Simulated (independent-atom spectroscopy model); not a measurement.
**Ion backscattering of LiPtF₆**

Material: LiPtF₆, density 5.564 g/cm³ (from a DFT-relaxed cell). Calculated for a thin film: kinematic factor at the mean atomic weight, Rutherford cross section in the laboratory frame with L'Ecuyer screening, area = atoms × cross section. Energy loss, isotope splitting and nuclear resonances are left out, resolution is ideal, and atoms about as light as the ion give no peak.

Conditions: 0.1 MeV ¹H ions, scattering angle 160°.

| energy (keV) | assignment | relative intensity | kinematic factor | cross section (b/sr) |
| --- | --- | --- | --- | --- |
| 56.7 | Li | 0.17 | 0.5671 | 1.19 |
| 81.4 | F | 9.4 | 0.8139 | 11.0 |
| 98.0 | Pt | 100.0 | 0.9802 | 701 |

Question: How do the shares of the listed intensity compare with the atomic fractions?

Answer: Pt: 91.3 % of the intensity, 12.5 % of the atoms; F: 8.6 % of the intensity, 75.0 % of the atoms; Li: 0.2 % of the intensity, 12.5 % of the atoms. The Rutherford cross section grows roughly as Z².
